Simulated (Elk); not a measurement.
# Core levels of Rb

```
Rb
1.0
     0.00000    3.63988    3.63988
     3.63988    0.00000    3.63988
     3.63988    3.63988    0.00000
Rb
1
Direct
  0.00000 0.00000 0.00000
```

Structure from Materials Project entry mp-12628 (possibly hypothetical), not relaxed further.

Theory: DFT, PBE, all-electron APW+lo, Dirac cores, scalar-relativistic bands in Elk 11.2.3 with local patches.

Settings: a Γ-centred 7×7×7 k mesh, Fermi–Dirac smearing of 0.0544 eV, R·Kmax = 8 on the mean sphere radius, lmax = 10, no spin polarisation; local orbitals for empty d or f shells were added to the species files; no run of a second program bears this one out, and levels, gaps and moments can depend on Elk's basis and start.

Levels are Kohn–Sham eigenvalues in eV below the Fermi level. Cores are solved by the Dirac equation on point nuclei, without Breit or QED terms; the bands are scalar-relativistic. These are initial-state values: measured binding energies are usually larger (except deep s levels of the heaviest atoms), while splittings and shifts carry over better.

Problem. List the core levels of Rb.

Solution. 1s 15025.2, 2s 2004.3, 2p1/2 1817.55, 2p3/2 1756.77, 3s 294.96, 3p1/2 228.07, 3p3/2 218.94, 3d3/2 101.94, 3d5/2 100.39.

Problem. What are the spin–orbit splittings of the core shells of Rb?

Solution. 2p 60.8 eV, 3p 9.1 eV, 3d 1.5 eV.

Timing: the Elk run behind this took 2.6 min of wall time on one thread of Arm Neoverse N1. Command: `OMP_NUM_THREADS=1 elk`. The host was shared with other jobs, which can slow a run.
